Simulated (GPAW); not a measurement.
# Ga2AsP (R3m) in GPAW: notebook

Aim: see how the results for Ga2AsP move with the level of theory and the settings. Levels: PBEsol, LDA. Tasks: band structure, equation of state.

All numbers are computed with GPAW 26.7.0; they aren't measurements. Logs are shortened: lines on timing, memory, paths and dates and some standing lists are left out, and cuts for length are marked. The log counts tension as positive stress, the text compression.

### Step 1. The structure

Symmetry: R3m, No. 160, trigonal system. The conventional cell has a = 3.930 Å, b = 3.930 Å, c = 19.252 Å, α = 90.00°, β = 90.00°, γ = 120.00°. As (site symmetry 3m) is surrounded by 4 Ga at 2.42 to 2.45 Å. Ga (site symmetry 3m) is surrounded by 1 P at 2.36 Å and 3 As at 2.42 Å. Ga (site symmetry 3m) has 3 P at 2.39 Å and 1 As at 2.45 Å as nearest neighbours. P (site symmetry 3m) has 4 Ga at 2.36 to 2.39 Å as nearest neighbours.

The cell comes from a database or a generator and needn't be the stable form of this composition.

### Step 2. Band structure, PBEsol

run.py

```python
from ase import Atoms
from ase.dft.bandgap import bandgap
from ase.io import write
from ase.units import GPa
from gpaw import GPAW, PW, setup_paths

setup_paths.insert(0, '.')

atoms = Atoms(['As', 'Ga', 'Ga', 'P'],
              cell=[[1.965109438, 1.134556463, 6.4172648725],
                    [-1.965109438, 1.134556463, 6.4172648725],
                    [0.0, -2.269112926, 6.4172648725]],
              scaled_positions=[[0.87506653, 0.87506653, 0.87506653],
                                [0.49750896, 0.49750896, 0.49750896],
                                [0.0024443, 0.0024443, 0.0024443],
                                [0.37498022, 0.37498022, 0.37498022]],
              pbc=True)

calc = GPAW(mode=PW(600),
            xc='PBEsol',
            kpts={'size': (5, 5, 5), 'gamma': True},
            occupations={'name': 'fermi-dirac', 'width': 0.05},
            nbands=18,
            convergence={'density': 1e-05, 'energy': 1e-05},
            maxiter=150,
            txt='gpaw.txt')
atoms.calc = calc
energy = atoms.get_potential_energy()
forces = atoms.get_forces()
stress = atoms.get_stress()
calc.write('gs.gpw')
write('result.traj', atoms)
print(f'Energy: {energy:.6f} eV')
print('Forces (eV/A):')
print(forces.round(4))
print('Stress (GPa):', (stress / GPa).round(3))
print('Fermi level:', round(calc.get_fermi_level(), 4), 'eV')
print(f'Gap: {bandgap(calc)[0]:.4f} eV, direct: {bandgap(calc, direct=True)[0]:.4f} eV')

path = atoms.cell.bandpath('GLB1,BZGX,QFP1Z,LP', npoints=60, eps=1e-4)
bs_calc = calc.fixed_density(kpts=path, symmetry='off', nbands=33,
                             convergence={'bands': 'CBM+6.0', 'eigenstates': 1e-6}, txt='bands.txt')
bs = bs_calc.band_structure()
bs.write('bs.json')
print(f'Gap on the path: {bandgap(bs_calc)[0]:.4f} eV')
```

Potentials or basis: PAW data sets generated in the run's folder for this functional, pw.

On the command line:

```bash
gpaw-setup -f PBEsol As Ga P
OMP_NUM_THREADS=1 python run.py
```

gpaw.txt:

```text
__  _  _
 | _ |_)|_||  |
 |__||  | ||/\| - 26.7.0

Input parameters:
  mode=PW(ecut=600.0),
  convergence={'density': 1e-05, 'energy': 1e-05},
  kpts=MonkhorstPack(size=(5, 5, 5), gamma=True),
  maxiter=150,
  nbands=18,
  occupations=Occupations(name='fermi-dirac', width=0.05),
  xc=XC(name='PBEsol')

Diagonalizing LCAO Hamiltonian
Converting LCAO to pw mode

       As

       Ga

       P

       Ga

Atoms  # Å, Bohr magnetons
|   | symbol |         x |         y |         z |    initial magnetic moments |
|---|--------|-----------|-----------|-----------|-----------------------------|
| 0 |     As | -0.000000 |  0.000000 | 16.846601 | ( 0.0000,  0.0000,  0.0000) |
| 1 |     Ga | -0.000000 |  0.000000 |  9.577940 | ( 0.0000,  0.0000,  0.0000) |
| 2 |     Ga | -0.000000 |  0.000000 |  0.047057 | ( 0.0000,  0.0000,  0.0000) |
| 3 |      P |  0.000000 | -0.000000 |  7.219042 | ( 0.0000,  0.0000,  0.0000) |

Unit cell  # Å
| periodic |         x |         y |        z |  lengths |    angles |
|----------|-----------|-----------|----------|----------|-----------|
|      yes |  1.965109 |  1.134556 | 6.417265 | 6.806626 | 33.560926 |
|      yes | -1.965109 |  1.134556 | 6.417265 | 6.806626 | 33.560926 |
|      yes |  0.000000 | -2.269113 | 6.417265 | 6.806626 | 33.560926 |

Number of symmetries: 6
Symmetry operations  # r_c * U_cc + t_c -> r_c
|   | kind |            matrix            |
|---|------|------------------------------|
| 0 |  E   |  1, 0, 0,  0, 1, 0,  0, 0, 1 |
| 1 |  σ   |  1, 0, 0,  0, 0, 1,  0, 1, 0 |
| 2 |  σ   |  0, 1, 0,  1, 0, 0,  0, 0, 1 |
| 3 |  C3  |  0, 1, 0,  0, 0, 1,  1, 0, 0 |
| 4 |  C3  |  0, 0, 1,  1, 0, 0,  0, 1, 0 |
| 5 |  σ   |  0, 0, 1,  0, 1, 0,  1, 0, 0 |

BZ-sampling:
  Number of BZ points: 125
  Number of IBZ points: 19

  Monkhorst-Pack size: [5, 5, 5]
  Monkhorst-Pack shift: [0, 0, 0]

K-points  # in reciprocal-cell coordinates
|     |                                coordinates |     weight |
|-----|--------------------------------------------|------------|
|   0 | (  0.00000000,   0.00000000,   0.00000000) | 0.00800000 |
|   1 | (  0.20000000,   0.00000000,  -0.20000000) | 0.04800000 |
|   2 | (  0.20000000,   0.00000000,   0.00000000) | 0.04800000 |
|   3 | (  0.20000000,   0.20000000,  -0.20000000) | 0.04800000 |
|   4 | (  0.20000000,   0.20000000,   0.00000000) | 0.04800000 |
|   5 | (  0.20000000,   0.20000000,   0.20000000) | 0.01600000 |
|   6 | (  0.40000000,  -0.20000000,  -0.20000000) | 0.04800000 |
|   7 | (  0.40000000,   0.00000000,  -0.40000000) | 0.04800000 |
|   8 | (  0.40000000,   0.00000000,  -0.20000000) | 0.09600000 |
|   9 | (  0.40000000,   0.00000000,   0.00000000) | 0.04800000 |
| ... |                                            |            |
|  18 | (  0.40000000,   0.40000000,   0.40000000) | 0.01600000 |

Plane wave coefficients: 2917
Cutoff: 600.0 eV

Spin-components: 1 (collinear spins)
Bands:           18
Projectors:      20
Spin-degeneracy: 2
Datatype:        complex128

Parallelization:
  kpt:    1
  domain: 1
  band:   1

Density:
  Valence electrons: 16.0
  Components: 1
  Grid points: [40 40 40]
  Charge: 0.0  # |e|

Potential:
  Grid points: [40 40 40]

species:
  As:
    name:    Arsenic
    Z:       33.0
    valence: 5
    core:    28
    charge:  0.0  # [|e|]
    compensation charges:
      type: gauss
      rc: 0.33  # [Å]
      lmax: 2
    cutoffs:
      filter: 1.87  # [Å]
      core: 2.96  # [Å]
    projectors
    | kind |    occ | energy [eV] | rcut [Å] |
    |------|--------|-------------|----------|
    |   4s |  2.000 |     -14.495 |    1.058 |
    |   4p |  3.000 |      -5.197 |    1.058 |
    |    s |        |      12.716 |    1.058 |
    |    p |        |      22.014 |    1.058 |
    |    d |        |       0.000 |    1.058 |

    Using partial waves for As as LCAO basis

  Ga:
    name:    Gallium
    Z:       31.0
    valence: 3
    core:    28
    charge:  0.0  # [|e|]
    compensation charges:
      type: gauss
      rc: 0.37  # [Å]
      lmax: 2
    cutoffs:
      filter: 2.06  # [Å]
      core: 4.17  # [Å]
    projectors
    | kind |    occ | energy [eV] | rcut [Å] |
    |------|--------|-------------|----------|
    |   4s |  2.000 |      -8.959 |    1.164 |
    |   4p |  1.000 |      -2.572 |    1.164 |
    |    s |        |      18.252 |    1.164 |
    |    p |        |      24.640 |    1.164 |
    |    d |        |       0.000 |    1.164 |

    Using partial waves for Ga as LCAO basis

  P:
    name:    Phosphorus
    Z:       15.0
    valence: 5
    core:    10
    charge:  0.0  # [|e|]
    compensation charges:
      type: gauss
      rc: 0.30  # [Å]
      lmax: 2
    cutoffs:
      filter: 1.69  # [Å]
      core: 1.81  # [Å]
    projectors
    | kind |    occ | energy [eV] | rcut [Å] |
    |------|--------|-------------|----------|
    |   3s |  2.000 |     -13.916 |    0.953 |
    |   3p |  3.000 |      -5.479 |    0.953 |
    |    s |        |      13.296 |    0.953 |
    |    p |        |      21.732 |    0.953 |
    |    d |        |       0.000 |    0.953 |

    Using partial waves for P as LCAO basis

Reference energy: -176435.205609  # eV

eigensolver:
  PPCG
  Converge bands: occupied
  niter=2

density mixing:
  MSR1-Mixer
  Pratt-step length: 0.05
  Maximum mixing coefficient: 0.75
  Old densities: 10
  SVD Regularization: 0.005
  Good broyden scale: 1.0
  Trust region scale: 1.0
  Backstep threshold: 4.0
  History deletion threshold: 6.0
  Fourier metric: weight=20.0, sigma=0.015

occupation numbers:
  Fermi-Dirac:
    width: 0.0500  # eV

poisson solver:
  ecut: 4800.0  # eV

xc functional:
  name: PBEsol with 2 nearest neighbor stencil

convergence criteria:
- Maximum integral of absolute [dens]ity change: 1e-05 electrons / valence electron
- Maximum [total energy] change in last 3 cyles: 1e-05 eV / valence electron
- Maximum integral of absolute [eigenst]ate change: 4e-08 eV^2 / valence electron
maximum number of iterations: 150

SCF iterations
|iter     | |      energy | eigst |  dens |
|---------|-|-------------|-------|-------|
|iter:   1| |  -19.089985 | -0.44 |       |
|iter:   2| |  -19.038818 | -2.45 | -0.87 |
|iter:   3| |  -18.794473 | -2.01 | -0.91 |
|iter:   4| |  -18.793681 | -3.45 | -1.53 |
|iter:   5| |  -18.793789 | -4.29 | -2.09 |
|iter:   6| |  -18.793684c| -5.20 | -2.67 |
|iter:   7| |  -18.793699c| -6.34 | -3.00 |
|iter:   8| |  -18.793699c| -7.56c| -3.90 |
|iter:   9| |  -18.793699c| -7.60c| -4.30 |
|iter:  10| |  -18.793699c| -8.29c| -4.86 |
|iter:  11| |  -18.793699c| -9.13c| -5.63c|

Converged in 11 steps
Energy contributions relative to reference atoms: (reference = -176435.205609)

Energy contributions:
  Kinetic:          48.630993
  Coulomb:         -43.051303
  Zero:              0.022633
  External:          0.000000
  Xc:              -24.396021
  Entropy:          -0.000002
  Spinorbit:         0.000000
  ----------------------------
  Free energy:     -18.793700
  Extrapolated:    -18.793699

dipole moment: (0.000000, 0.000000, -18.749566)  # |e|*Ang

Fermi level: 5.406
Eigenvalues  # (at kpt = [0.000, 0.000, 0.000])
| band index |      eig [eV] | occ [0-2] |
|------------|---------------|-----------|
|          0 |        -7.787 |     2.000 |
|          1 |        -5.976 |     2.000 |
|          2 |        -1.837 |     2.000 |
|          3 |         3.598 |     2.000 |
|          4 |         3.598 |     2.000 |
|          5 |         4.790 |     2.000 |
[... 8 lines left out ...]
|         14 |         9.497 |     0.000 |
|         15 |        12.627 |     0.000 |
|        ... |               |           |
|         17 |        14.604 |     0.000 |

Gap: 0.977 eV
Transition (v -> c):
  (s=0, k=0, n=7, [0.00, 0.00, 0.00]) -> (s=0, k=0, n=8, [0.00, 0.00, 0.00])
No difference between direct/indirect transitions

Forces  # eV/Ang
|       x |       y |        z |
|---------|---------|----------|
| 0.00000 | 0.00000 |  0.04859 |  # As   0
| 0.00000 | 0.00000 |  0.04527 |  # Ga   1
| 0.00000 | 0.00000 | -0.03426 |  # Ga   2
| 0.00000 | 0.00000 | -0.05958 |  # P    3

Stress tensor  # eV/Ang^3
|         x |         y |         z |
|-----------|-----------|-----------|
| -0.007821 |  0.000000 |  0.000000 |
|  0.000000 | -0.007821 |  0.000000 |
|  0.000000 |  0.000000 | -0.005805 |

# Writing to gs.gpw (mode='')
```

Wall time 2.4 min (1 thread of Intel Xeon Platinum 8375C at 2.90GHz (Ice Lake), shared host); peak memory 0.41 GiB.

What came out:

```yaml
Free_energy: -18.7937 eV
Pressure: 1.1 GPa
Largest_force: 0.060 eV/Å
Band_gap_on_the_k_mesh: 0.98 eV, direct
Band_gap_along_the_path: 0.98 eV, direct
```

Forces on the atoms (eV/Å):
```
As   0.000  0.000  0.049
Ga   0.000  0.000  0.045
Ga   0.000  0.000 -0.034
P    0.000  0.000 -0.060
```

Stress tensor (GPa, compression positive):
```
1.25 0.00 0.00
0.00 1.25 0.00
0.00 0.00 0.93
```

Levels at the corners of the path, in eV from the valence-band top:
| point | band 5 | band 6 | band 7 | band 8 | band 9 | band 10 | band 11 | band 12 |
| --- | --- | --- | --- | --- | --- | --- | --- | --- |
| Γ | -1.30 | -0.11 | 0.00 | 0.00 | 0.98 | 1.23 | 3.65 | 3.65 |
| L | -3.43 | -3.29 | -2.35 | -1.90 | 1.94 | 2.41 | 4.67 | 4.73 |
| B1 | -4.02 | -3.77 | -2.33 | -2.13 | 2.38 | 2.56 | 5.07 | 5.47 |
| B | -4.02 | -3.77 | -2.33 | -2.13 | 2.38 | 2.56 | 5.07 | 5.47 |
| Z | -1.06 | -1.06 | -0.46 | -0.46 | 1.43 | 1.91 | 4.31 | 4.31 |
| Γ | -1.30 | -0.11 | 0.00 | 0.00 | 0.98 | 1.23 | 3.65 | 3.65 |
| X | -4.17 | -3.68 | -2.46 | -2.10 | 2.12 | 3.53 | 4.21 | 5.38 |
| Q | -4.17 | -3.68 | -2.46 | -2.10 | 2.12 | 3.53 | 4.21 | 5.38 |
| F | -2.80 | -2.78 | -1.21 | -1.18 | 1.14 | 1.34 | 1.62 | 4.54 |
| P1 | -2.88 | -2.72 | -1.95 | -1.32 | 1.42 | 1.82 | 2.05 | 4.37 |
| Z | -1.06 | -1.06 | -0.46 | -0.46 | 1.43 | 1.91 | 4.31 | 4.31 |
| L | -3.43 | -3.29 | -2.35 | -1.90 | 1.94 | 2.41 | 4.67 | 4.73 |
| P | -2.88 | -2.72 | -1.95 | -1.32 | 1.42 | 1.82 | 2.05 | 4.37 |

Caveat: the program warned that so skewed a cell can give wrong results.

[end of part 1 of 2]
